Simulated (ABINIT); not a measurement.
# InP (F-43m) in ABINIT: a series of runs, part 3 of 3

ABINIT 10.8.3 (patched build).

## 6. Band structure, LDA-PZ

run.abi

```
# Datasets: ground state, then fixed potential
ndtset 2

# Pseudopotentials
pp_dirpath "./"
pseudos "In.LDA_PW-JTH_sp.xml, P.LDA_PW-JTH.xml"

# Structure
acell 3*1.0
rprim
     0.0000000000     5.5378424082     5.5378424082
     5.5378424082     0.0000000000     5.5378424082
     5.5378424082     5.5378424082     0.0000000000
ntypat 2
znucl 49 15
natom 2
typat 1 2
xcart
     0.0000000000     0.0000000000     0.0000000000
     8.3067636123     8.3067636123     8.3067636123

# Plane-wave basis
ecut 20.0
pawecutdg 40.0

# Exchange and correlation
ixc 2

# Bands and occupations
occopt 3
tsmear 0.00183747

# SCF cycle
nstep 100

# Output
iomode 3
prtwf 0
prteig 0
prtebands 0
enunit 2
prtden1 1

# Dataset 1
kptopt1 1
ngkpt1 8 8 8
nshiftk1 1
shiftk1 0.0 0.0 0.0
nband1 8
tolvrs1 1.0e-9

# Dataset 2: bands along G-X-W-K-G-L-U-W-L-K
iscf2 -2
getden2 1
nband2 12
nbdbuf2 2
tolwfr2 1.0e-12
kptopt2 -9
ndivsm2 6
prteig2 1
prtvol2 -3
kptbounds2
     0.0000000000     0.0000000000     0.0000000000
     0.5000000000     0.0000000000     0.5000000000
     0.5000000000     0.2500000000     0.7500000000
     0.3750000000     0.3750000000     0.7500000000
     0.0000000000     0.0000000000     0.0000000000
     0.5000000000     0.5000000000     0.5000000000
     0.6250000000     0.2500000000     0.6250000000
     0.5000000000     0.2500000000     0.7500000000
     0.5000000000     0.5000000000     0.5000000000
     0.3750000000     0.3750000000     0.7500000000
```

Potentials or basis: JTH PAW LDA v2.0 sp.

The run is started by

```sh
abinit run.abi > log 2>&1
```

run.abo:

```text
.Version 10.8.3 of ABINIT
 DATASET    1 : space group F-4 3 m (#216); Bravais cF (face-center cubic)
================================================================================
 Values of the parameters that define the memory need for DATASET  1.
     intxc =       0    ionmov =       0      iscf =      17    lmnmax =      13
     lnmax =       5     mgfft =      32  mpssoang =       3    mqgrid =    3001
     natom =       2  nloc_mem =       2    nspden =       1   nspinor =       1
    nsppol =       1      nsym =      24    n1xccc =       1    ntypat =       2
    occopt =       3   xclevel =       1
       mpw =        1475          nfft =       32768          nkpt =          29
 PAW method is used; the additional fine FFT grid is defined by:
   mgfftf=        48    nfftf =    110592
================================================================================
================================================================================

 DATASET    2 : space group F-4 3 m (#216); Bravais cF (face-center cubic)
================================================================================
 Values of the parameters that define the memory need for DATASET  2.
     intxc =       0    ionmov =       0      iscf =      -2    lmnmax =      13
     lnmax =       5     mgfft =      32  mpssoang =       3    mqgrid =    3001
     natom =       2  nloc_mem =       2    nspden =       1   nspinor =       1
    nsppol =       1      nsym =      24    n1xccc =       1    ntypat =       2
    occopt =       3   xclevel =       1
       mpw =        1472          nfft =       32768          nkpt =         103
 PAW method is used; the additional fine FFT grid is defined by:
   mgfftf=        48    nfftf =    110592
================================================================================
================================================================================

--------------------------------------------------------------------------------
------------- Echo of variables that govern the present computation ------------
[... 1170 lines left out ...]
  -0.28023   -0.14165   -0.05882   -0.00290    0.15147    0.23632    0.32892    0.33161
   0.36279    0.41985    0.54064    0.57635
 kpt# 103, nband= 12, wtk=  1.00000, kpt=  0.3750  0.3750  0.7500 (reduced coord)
  -0.27870   -0.14309   -0.05780   -0.00596    0.14835    0.22582    0.33976    0.34170
   0.36333    0.42518    0.53814    0.57633
 Eigenvalues (   eV  ) for nkpt= 103  k points:
 kpt#   1, nband= 12, wtk=  1.00000, kpt=  0.0000  0.0000  0.0000 (reduced coord)
  -9.74071    1.80387    1.80387    1.80387    2.38147    5.81052    5.81052    5.81052
  10.11866   11.05900   11.05900   12.84702
 kpt#   2, nband= 12, wtk=  1.00000, kpt=  0.0294  0.0000  0.0294 (reduced coord)
  -9.72892    1.55934    1.76792    1.76792    2.62386    5.76270    5.85856    5.85856
  10.19584   10.90177   11.06848   12.87396
 kpt#   3, nband= 12, wtk=  1.00000, kpt=  0.0588  0.0000  0.0588 (reduced coord)
  -9.69363    1.15090    1.66567    1.66567    3.02439    5.62975    5.99726    5.99726
  10.39142   10.55282   11.09692   12.95461
 kpt#   4, nband= 12, wtk=  1.00000, kpt=  0.0882  0.0000  0.0882 (reduced coord)
  -9.63507    0.71914    1.51110    1.51110    3.43771    5.43592    6.21242    6.21242
  10.04965   10.78160   11.14415   13.08799
 kpt#   5, nband= 12, wtk=  1.00000, kpt=  0.1176  0.0000  0.1176 (reduced coord)
  -9.55365    0.28271    1.32089    1.32089    3.83605    5.20749    6.48758    6.48758
   9.59195   11.20989   11.21842   13.27325
 kpt#   6, nband= 12, wtk=  1.00000, kpt=  0.1471  0.0000  0.1471 (reduced coord)
  -9.44999   -0.15350    1.11025    1.11025    4.19896    4.96660    6.80778    6.80778
[... 278 lines left out ...]
  -7.87527   -3.82190   -1.09948    0.26943    4.39638    6.45308    7.89929    8.48143
  10.56956   11.55787   13.27900   14.41011
 kpt# 100, nband= 12, wtk=  1.00000, kpt=  0.4125  0.4125  0.6750 (reduced coord)
  -7.78317   -3.80593   -1.36334    0.14131    4.32470    6.63301    8.28868    8.41977
  10.30110   11.44635   13.89928   14.72957
 kpt# 101, nband= 12, wtk=  1.00000, kpt=  0.4000  0.4000  0.7000 (reduced coord)
  -7.69628   -3.81819   -1.53342    0.02354    4.22271    6.62505    8.59163    8.67429
  10.05813   11.39350   14.45724   15.09796
 kpt# 102, nband= 12, wtk=  1.00000, kpt=  0.3875  0.3875  0.7250 (reduced coord)
  -7.62557   -3.85448   -1.60065   -0.07889    4.12182    6.43060    8.95033    9.02354
   9.87199   11.42482   14.71158   15.68326
 kpt# 103, nband= 12, wtk=  1.00000, kpt=  0.3750  0.3750  0.7500 (reduced coord)
  -7.58378   -3.89378   -1.57274   -0.16215    4.03677    6.14492    9.24521    9.29820
   9.88669   11.56978   14.64365   15.68276

== END DATASET(S) ==============================================================
================================================================================

 -outvars: echo values of variables after computation  --------
            acell      1.0000000000E+00  1.0000000000E+00  1.0000000000E+00 Bohr
           etotal1    -8.8568645078E+00
            fcart1    -2.3741523836E-31  4.7483047673E-32  1.4244914302E-31
                       2.3741523836E-31 -4.7483047673E-32 -1.4244914302E-31
            rprim      0.0000000000E+00  5.5378424082E+00  5.5378424082E+00
                       5.5378424082E+00  0.0000000000E+00  5.5378424082E+00
                       5.5378424082E+00  5.5378424082E+00  0.0000000000E+00
           strten1    -4.0628173987E-05 -4.0628173987E-05 -4.0628173987E-05
                       0.0000000000E+00  0.0000000000E+00  0.0000000000E+00
           xangst      0.0000000000E+00  0.0000000000E+00  0.0000000000E+00
                       4.3957499970E+00  4.3957499970E+00  4.3957499970E+00
             xred      0.0000000000E+00  0.0000000000E+00  0.0000000000E+00
                       7.5000000000E-01  7.5000000000E-01  7.5000000000E-01
 Calculation completed.
```

Results:

| Quantity | Value |
| --- | --- |
| Free energy | -241.0076 eV |
| Pressure | 1.2 GPa |
| Band gap on the k mesh | 0.58 eV, direct |
| Band gap along the path | 0.58 eV, direct |
| Valence electrons inside the program's atomic spheres | In 2.42; P 1.60 |

Levels at the corners of the path, in eV from the valence-band top:
| point | band 1 | band 2 | band 3 | band 4 | band 5 | band 6 | band 7 | band 8 |
| --- | --- | --- | --- | --- | --- | --- | --- | --- |
| Γ | -11.54 | 0.00 | 0.00 | 0.00 | 0.58 | 4.01 | 4.01 | 4.01 |
| X | -9.36 | -5.86 | -2.35 | -2.35 | 1.61 | 2.14 | 9.12 | 9.46 |
| W | -9.31 | -5.68 | -3.04 | -2.96 | 4.23 | 4.35 | 5.48 | 6.08 |
| K | -9.39 | -5.70 | -3.38 | -1.97 | 2.23 | 4.34 | 7.44 | 7.49 |
| Γ | -11.54 | 0.00 | 0.00 | 0.00 | 0.58 | 4.01 | 4.01 | 4.01 |
| L | -10.00 | -5.81 | -0.98 | -0.98 | 1.37 | 4.73 | 4.73 | 6.99 |
| U | -9.39 | -5.70 | -3.38 | -1.97 | 2.23 | 4.34 | 7.44 | 7.49 |
| W | -9.31 | -5.68 | -3.04 | -2.96 | 4.23 | 4.35 | 5.48 | 6.08 |
| L | -10.00 | -5.81 | -0.98 | -0.98 | 1.37 | 4.73 | 4.73 | 6.99 |
| K | -9.39 | -5.70 | -3.38 | -1.97 | 2.23 | 4.34 | 7.44 | 7.49 |

Caveat: spin-orbit coupling is left out, which moves the levels of the heavy elements; this set keeps more shells in the core, which shifts pressures and gaps.

## 7. Summary

| task | level | potentials or basis | cutoff (eV) | fine-grid cutoff | gap on the mesh (eV) | pressure (GPa) | V0 of scaled cells (Å³/atom) | B0 (GPa) |
| --- | --- | --- | --- | --- | --- | --- | --- | --- |
| equation of state | WC | JTH PAW PBE v2.0 sp | 544 | 1088.46 eV | - | - | 26.25 | 68 |
| equation of state | revPBE | JTH PAW PBE v2.0 sp | 544 | 1088.46 eV | - | - | - | - |
| equation of state | WC | JTH PAW PBE v2.0 | 544 | 1088.46 eV | - | - | 25.43 | 66 |
| band structure | PBE | PseudoDojo NC SR PBE v0.4.1 standard | 952 | - | 0.71 | 3.4 | - | - |
| band structure | LDA-PZ | JTH PAW LDA v2.0 sp | 544 | 1088.46 eV | 0.58 | 1.2 | - | - |

Alike in all rows: no spin polarisation; cell as given; k mesh 8 × 8 × 8; smearing fermi-dirac 0.05 eV.

Caveats: pressures at fixed basis lie under the slope of the energies (some runs); the PAW data sets were made with another functional, which shifts forces and pressure a little (some runs); this set keeps more shells in the core, which shifts pressures and gaps (some runs); spin-orbit coupling is left out, which moves the levels of the heavy elements (some runs); the minimum lies near or beyond the end of the volumes run (some runs).

Absolute energies hang on the potentials; compare differences alone.

## 8. How close it comes

Step 2. Measured bulk modulus of InP: 71 GPa (a printed reference work, data compilation). This calculation gives 68 GPa (-3.9 %). The fit is for a static lattice scaled at fixed shape and fixed fractional positions.

Step 4. Against the measured bulk modulus of InP, 71 GPa (a printed reference work, data compilation), the calculated 66 GPa is off by -6.4 %. The fit is for a static lattice scaled at fixed shape and fixed fractional positions.

Step 5. A measured gap of InP is 1.4236 eV (direct; 1.6 K; a printed reference work, data compilation); the calculated 0.71 eV misses it by -0.71 eV. Spin-orbit coupling on In is left out. The value is that of PBE, without temperature or zero-point motion. Semilocal functionals fall short of measured gaps as a rule.

Step 6. Measured gap of InP: 1.4236 eV (direct; 1.6 K; a printed reference work, data compilation). This calculation gives 0.58 eV (-0.85 eV). Spin-orbit coupling on In is left out. The value is that of LDA-PZ, without temperature or zero-point motion. Semilocal functionals fall short of measured gaps as a rule.
